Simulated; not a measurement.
# Collinear states of FeAgO2

Level of theory: DFT PBEsol, scalar-relativistic, plane waves, PAW.

```
Fe Ag O
1.0
     1.51955    0.87731    6.19667
    -1.51955    0.87731    6.19667
     0.00000   -1.75463    6.19667
Fe Ag O
1 1 2
Cartesian
  0.0000 0.0000 9.2950
  0.0000 0.0000 0.0000
  0.0000 0.0000 2.0672
  0.0000 0.0000 16.5228
```

| Property | Result |
| --- | --- |
| plane-wave cutoff | 420 eV |
| Γ-centred k-mesh | 18×18×18 |
| occupation rule | Gaussian smearing, 0.1 eV |
| list of starting moments (μB, in atom order) | 4 0 0 0 |
| check for lower electronic states after the SCF | off |

All runs keep this geometry, which isn't relaxed for the lowest state (largest force there 0.030 eV/Å, pressure -3.8 GPa; forces reach 1.86 eV/Å in another state) and needn't be a stable compound; relaxing each order would shift the differences by some 100 meV/atom, going by the pressures and a bulk modulus of about 150 GPa. The large starts are 5 0 0 0 μB. The small starts are 0.5 0 0 0 μB. No Hubbard U is used, and semilocal functionals often make open-shell oxides metallic. Site moments are spin moments in atom-centred spheres that scale with the neighbour distance. The states are those that the runs reached from these starts; a lower one can exist. No antiferromagnetic start is among these.

```csv
start,ends,energy above lowest (meV/atom),site moments (μB),gap on mesh (eV),P (GPa)
no spin,non-magnetic,96.9,none over 0.05,metal,-20.4
ferromagnetic,ferromagnetic,0.00,"Fe +3.58, O +0.27 (×2)",metal,-3.8
large parallel starting moments,ferromagnetic,0.00,"Fe +3.58, O +0.27 (×2)",metal,-3.8
small parallel starting moments,ferromagnetic,0.00,"Fe +3.58, O +0.27 (×2)",metal,-3.8
```

Cost: 4 runs of about 16 core-minutes in all, on Arm Neoverse V2 (shared hosts).